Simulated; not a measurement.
**Telling polymorphs of TiGa2O5 apart by ¹⁷O**

Method: Kohn–Sham DFT, PBE, plane waves and PAW, scalar-relativistic, 420 eV cutoff. Q(¹⁷O) = -25.58 mb, I = 5/2. The cells come from the Materials Project (computed, not necessarily observed phases), with the atoms as given. Forces reach 0.2 eV/Å in them. Spin–orbit coupling is left out.

Task: A calculated ¹⁷O parameter set reads: |C_Q| = 1.23 MHz, η = 0.78 (share 20 %); |C_Q| = 2.30 MHz, η = 0.83 (share 40 %); |C_Q| = 3.64 MHz, η = 0.24 (share 40 %). Which structure does it belong to?
A.
TiGa2O5
```cif
data_TiGa2O5
_symmetry_space_group_name_H-M 'C2/c'
_symmetry_Int_Tables_number 15
_cell_length_a 10.0965
_cell_length_b 5.0434
_cell_length_c 7.0633
_cell_angle_alpha 90.000
_cell_angle_beta 110.598
_cell_angle_gamma 90.000
loop_
_atom_site_label
_atom_site_type_symbol
_atom_site_symmetry_multiplicity
_atom_site_Wyckoff_symbol
_atom_site_fract_x
_atom_site_fract_y
_atom_site_fract_z
Ti Ti 4 a 0.0000 0.0000 0.5000
Ga Ga 8 f 0.3638 0.9970 0.2743
O7 O 8 f 0.4155 0.8341 0.0510
O9 O 8 f 0.8151 0.1531 0.3501
O14 O 4 e 0.5000 0.3035 0.2500
```
B.
TiGa2O5
Space group Cmcm (No. 63); a = 3.6610, b = 9.9349, c = 10.0888 Å.

| site | Wyckoff | site symmetry | x | y | z |
| --- | --- | --- | --- | --- | --- |
| Ti | 4c | m2m | 0.5000 | 0.6792 | 0.2500 |
| Ga | 8f | m.. | 0.5000 | 0.6368 | 0.9409 |
| O7 | 8f | m.. | 0.5000 | 0.5470 | 0.3807 |
| O9 | 8f | m.. | 0.5000 | 0.1924 | 0.5754 |
| O11 | 4c | m2m | 0.5000 | 0.7487 | 0.7500 |

Result: B. TiGa2O5 in Cmcm gives |C_Q| = 1.23 MHz, η = 0.78 (share 20 %); |C_Q| = 2.30 MHz, η = 0.83 (share 40 %); |C_Q| = 3.64 MHz, η = 0.24 (share 40 %); there O has 2 Ti at 1.97 Å, 2 Ga at 2.22 Å or 1 Ti at 1.86 Å, 2 Ga at 1.92–2.01 Å or 3 Ga at 1.92–2.17 Å, 1 Ti at 2.17 Å. TiGa2O5 in C2/c gives |C_Q| = 2.36 MHz, η = 0.01 (share 20 %); |C_Q| = 2.65 MHz, η = 0.94 (share 40 %); |C_Q| = 4.19 MHz, η = 0.89 (share 40 %); there O has 2 Ti at 2.02 Å, 2 Ga at 2.12 Å or 1 Ti at 1.98 Å, 3 Ga at 2.00–2.29 Å or 2 Ga at 1.88–1.93 Å, 1 Ti at 1.95 Å.

Timing: of two timed runs behind this (inputs of 16 atoms), the shorter took 35 s of wall time and the longer 50 s, on one thread of Arm Neoverse V1 or Intel Xeon Platinum 8375C (Ice Lake). Launch command: `dft run input.yaml --threads 1 --pin off --max-ram 2560MiB --backend cpu --events-out ev --progress --plain --runs-dir out`. The hosts were shared, and the program was a development build.
